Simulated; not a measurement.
GdCu:

```
Gd Cu
1.0
     3.50200    0.00000    0.00000
     0.00000    3.50200    0.00000
     0.00000    0.00000    3.50200
Gd Cu
1 1
Direct
  0.50000 0.50000 0.50000
  0.00000 0.00000 0.00000
```

| Quantity | Value |
| --- | --- |
| Program | unnamed code |
| Task | relaxation of cell and atoms |
| Functional | PBEsol |
| Dispersion | D3(BJ) |
| Potentials or basis | built-in PAW |
| Cutoff | 420 eV (not typed: the program's choice for these potentials) |
| k mesh | 8 × 8 × 8 |
| Occupations | fermi-dirac, width 0.05 eV |
| Spin | collinear spin, ferromagnetic start |
| Starting moments | [7.0, 0.6] μB |

At the start: volume 21.47 Å³/atom.

Question: Where does the relaxation end?

Answer: It ends after 5 steps and the volume is 19.23 Å³/atom (-10.4 %); space group Pm-3m (No. 221, to 0.05 Å); moment 7.14 μB per cell.

The path:
```csv
step,energy change (eV),largest force (eV/Å),volume (Å³)
1,0.0000,0.0000,42.95
2,-0.0990,0.0000,36.97
3,-0.1136,0.0000,38.72
4,-0.1142,0.0000,38.46
5,-0.1129,0.0000,38.46
```

Final structure:
```
Gd Cu
1.0
     3.37554    0.00000    0.00000
     0.00000    3.37554    0.00000
     0.00000    0.00000    3.37554
Gd Cu
1 1
Cartesian
  1.6878 1.6878 1.6878
  0.0000 0.0000 0.0000
```

Caveat: the plane-wave basis is chosen anew once the cell has moved, so the energies of steps on either side of that aren't comparable; without U or exact exchange the f levels are misplaced, which can shift volumes; pairwise dispersion overbinds metals, which lowers pressure and volume; the PAW data sets come from PBE, with cores solved anew for the run's functional, which leaves a small shift of forces and pressure.

Timing: the PBEsol+D3(BJ) cell relaxation behind this (2 atoms in its input) needed 18 s of wall time on 2 threads of Arm Neoverse V1, with a peak memory of 0.38 GiB. Command: `dft run input.yaml --threads 2 --pin off --max-ram 5632MiB --backend cpu --events-out ev --progress --plain --runs-dir out`. The host was shared, so the time is rough. The program was a development build.
